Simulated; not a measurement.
## Equation of state of Ti2Pd from a dense series

```yaml
crystal:
  lattice:
    - [-1.54500, 1.54500, 5.02700]
    - [1.54500, -1.54500, 5.02700]
    - [1.54500, 1.54500, -5.02700]
  atoms:
    - { symbol: Ti, position: [0.34000, 0.34000, 0.00000] }
    - { symbol: Ti, position: [0.66000, 0.66000, 0.00000] }
    - { symbol: Pd, position: [0.00000, 0.00000, 0.00000] }
```

Atoms are numbered in the order listed.

The cell comes from COD entry 1522585, which wasn't checked; take it as a given geometry.

Spin polarisation is left out, and whether a magnetic state lies lower isn't shown here.

All numbers below come from DFT, PBEsol, all-electron LAPW, scalar-relativistic.

Numerical set-up: a Γ-centred 16×16×16 k mesh, Fermi–Dirac smearing of 0.05 eV, basis error target 0.5 meV/atom, no spin polarisation.

The cell is scaled evenly. Fractional coordinates are held (clamped ions).

```
V (Å³/atom)  P (GPa)
     15.359     2.93
     15.679    -0.43
     15.839    -1.98
     15.999    -3.44
     16.159    -4.83
     16.319    -6.14
     16.639    -8.56
     16.959   -10.73
```

Task: Fit a third-order Birch–Murnaghan curve to the pressures.

Result: P = (3B0/2)(y^(7/2) − y^(5/2))[1 + (3/4)(B0′ − 4)(y − 1)] with y = (V0/V)^(2/3) fits within 0.01 GPa for V0 = 15.636 Å³/atom, B0 = 157.7 GPa and B0′ = 4.37.

Task: Predict the pressure at the withheld volume, 15.039 Å³/atom.

Result: There y = 1.0263, so the fit gives 6.68 GPa; the run gave 6.67 GPa.

Run times: 9 timed runs behind this (inputs of 3 atoms) needed 3.1 to 5.3 min of wall time each (median 3.5 min), on one thread of Arm Neoverse V2 or Intel Xeon Platinum 8259CL (Skylake/Cascade Lake). Launch command: `dft run input.yaml --threads 1 --pin off --max-ram 4096MiB --backend cpu --events-out ev --progress --plain --runs-dir out`. The hosts were shared with other jobs. The program was a development build.
